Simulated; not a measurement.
Write the native input for the program that does the following.

* Task: single point
* Functional: PBE
* Potentials or basis: built-in PAW
* Cutoff: 420 eV (not typed: the program's choice for these potentials)
* k mesh: 9 × 9 × 9
* Occupations: gaussian, width 0.015 eV
* Spin: no spin polarisation

Crystal: AlRh.

```
Rh Al
1.0
     2.97732    0.00000    0.00000
     0.00000    2.97732    0.00000
     0.00000    0.00000    2.97732
Rh Al
1 1
Cartesian
  1.4887 1.4887 1.4887
  0.0000 0.0000 0.0000
```

The cell comes from a database or a generator and needn't be the stable form of this composition.

These files were run (other wordings do the same):

input.yaml

```yaml
crystal:
  lattice:
    - [2.97732247, 0.0, 0.0]
    - [0.0, 2.97732247, 0.0]
    - [0.0, 0.0, 2.97732247]
  atoms:
    - { symbol: Rh, position: [0.5, 0.5, 0.5] }
    - { symbol: Al, position: [0.0, 0.0, 0.0] }
hamiltonian:
  xc: pbe
  pseudopotentials: { kind: paw }
kpoints:
  mp_grid: { grid: [9, 9, 9] }
scf:
  occupations: { method: gaussian, width: 0.015 }
output:
  forces: true
  stress: true
  eigenvalues: true
```

Potentials or basis: built-in PAW.

Command:

```bash
$ dft run input.yaml --threads 2 --pin off --max-ram 5632MiB --backend cpu --events-out ev --progress --plain --runs-dir out
```

It gave:

| Quantity | Value |
| --- | --- |
| Pressure | 4.8 GPa |
| Band gap on the k mesh | none (metal or under the smearing width) |

Wall time 0.63 s on 2 threads of Arm Neoverse V1, on a shared host, peak memory 0.27 GiB.
